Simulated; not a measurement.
Single points with PBE, PAW, spin-restricted, at the geometries given.

**Question.** Rank them by pressure, from most stretched to most compressed.
A.
Ba2SrIrO6 (420 eV, 7×7×7 mesh on the cell that ran, as a rule the primitive one, fermi-dirac 0.0658 eV)
Space group R-3m:H (No. 166). a = 6.030 Å, b = 6.030 Å, c = 14.612 Å, α = 90.00°, β = 90.00°, γ = 120.00°
| atom | site | symmetry | x | y | z |
| --- | --- | --- | --- | --- | --- |
| Ir | 3b | -3m | 0.3333 | 0.6667 | 0.1667 |
| O | 18h | .m | 0.4825 | 0.9650 | 0.2397 |
| Ba | 6c | 3m | 0.3333 | 0.6667 | 0.9172 |
| Sr | 3a | -3m | 0.0000 | 0.0000 | 0.0000 |
B.
NaRuO2 (420 eV, 10×10×10 mesh on the cell that ran, as a rule the primitive one, fermi-dirac 0.1 eV)
Space group R-3m:H (No. 166). a = 2.988 Å, b = 2.988 Å, c = 16.326 Å, α = 90.00°, β = 90.00°, γ = 120.00°
| atom | site | symmetry | x | y | z |
| --- | --- | --- | --- | --- | --- |
| Ru | 3b | -3m | 0.6667 | 0.3333 | 0.8333 |
| Na | 3a | -3m | 0.0000 | 0.0000 | 0.0000 |
| O | 6c | 3m | 0.3333 | 0.6667 | 0.9017 |
C.
YGeAu (420 eV, 9×9×5 mesh on the cell that ran, as a rule the primitive one, fermi-dirac 0.1 eV)
```cif
data_structure
_symmetry_space_group_name_H-M 'P6_3mc'
_symmetry_Int_Tables_number 186
_cell_length_a 4.4708
_cell_length_b 4.4708
_cell_length_c 7.4094
_cell_angle_alpha 90.000
_cell_angle_beta 90.000
_cell_angle_gamma 120.000
_cell_volume 128.26
loop_
_atom_site_label
_atom_site_type_symbol
_atom_site_symmetry_multiplicity
_atom_site_Wyckoff_symbol
_atom_site_fract_x
_atom_site_fract_y
_atom_site_fract_z
_atom_site_occupancy
Ge1 Ge 2 b 0.33333 0.66667 0.32500 1
Au1 Au 2 b 0.33333 0.66667 0.75000 1
Y1 Y 2 a 0.00000 0.00000 0.53410 1
```

**Answer.** C (-0.5 GPa), A (7.3 GPa), B (11.4 GPa).

Origins: YGeAu, a database entry at a rescaled volume; NaRuO2, a database entry at a rescaled volume; Ba2SrIrO6, a database entry at a rescaled volume. Caveats for one or more cells: many states at the Fermi level without spin polarisation, so a magnetic state may lie lower; atoms or cell far from equilibrium.

Timing: 3 timed runs behind this (inputs of 4 to 10 atoms) took 27 s to 2 min of wall time each, on one thread (processor not recorded). The program was a development build.
